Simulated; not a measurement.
The system is Tl2S.

```xyz
3
Lattice="4.0500 0.0000 0.0000 -2.0250 3.5074 0.0000 0.0000 0.0000 6.0633" Properties=species:S:1:pos:R:3 pbc="T T T"
Tl    2.0250    1.1691    1.6626
Tl    0.0000    2.3383    4.4008
S     0.0000    0.0000    0.0000
```

The cell comes from a database or a generator and needn't be the stable form of this composition.

- Program: an electronic-structure code
- Task: relaxation of cell and atoms
- Functional: r2SCAN
- Potentials or basis: built-in PAW
- Cutoff: 500 eV (not typed: the program's choice for these potentials)
- k mesh: 8 × 8 × 5
- Occupations: fermi-dirac, width 0.05 eV
- Spin: no spin polarisation

At the start: volume 28.71 Å³/atom.

Task: How do energy, volume and symmetry change on relaxing?

Result: It ends after 7 steps and the volume is 31.79 Å³/atom (+10.7 %); space group P-3m1 (No. 164, to 0.05 Å).

Step by step:
| step | energy change (eV) | largest force (eV/Å) | volume (Å³) |
| --- | --- | --- | --- |
| 1 | 0.0000 | 0.1124 | 86.13 |
| 2 | -0.0596 | 0.0011 | 93.79 |
| 3 | -0.0603 | 0.0120 | 94.77 |
| 4 | -0.0604 | 0.0181 | 95.13 |
| 5 | -0.0606 | 0.0002 | 95.27 |
| 6 | -0.0606 | 0.0003 | 95.37 |
| 7 | -0.0613 | 0.0003 | 95.37 |

Final structure:
```yaml
crystal:
  lattice:
    - [4.17983, 0.00000, 0.00000]
    - [-2.08992, 3.61984, 0.00000]
    - [0.00000, 0.00000, 6.30315]
  atoms:
    - { symbol: Tl, position: [0.66667, 0.33333, 0.26369] }
    - { symbol: Tl, position: [0.33333, 0.66667, 0.73631] }
    - { symbol: S, position: [0.00000, 0.00000, 0.00000] }
```

Caveat: the plane-wave basis is chosen anew once the cell has moved, so the energies of steps on either side of that aren't comparable; the PAW data sets come from PBE, with cores solved anew for the run's functional, which leaves a small shift of forces and pressure.

Time and hardware: the r2SCAN cell relaxation behind this (3 atoms in its input) needed 34 s (wall time) on 2 threads of Arm Neoverse V2, with a peak memory of 0.61 GiB. The command was `dft run input.yaml --threads 2 --pin off --max-ram 5632MiB --backend cpu --events-out ev --progress --plain --runs-dir out`. The host was shared with other jobs. The program was a development build.
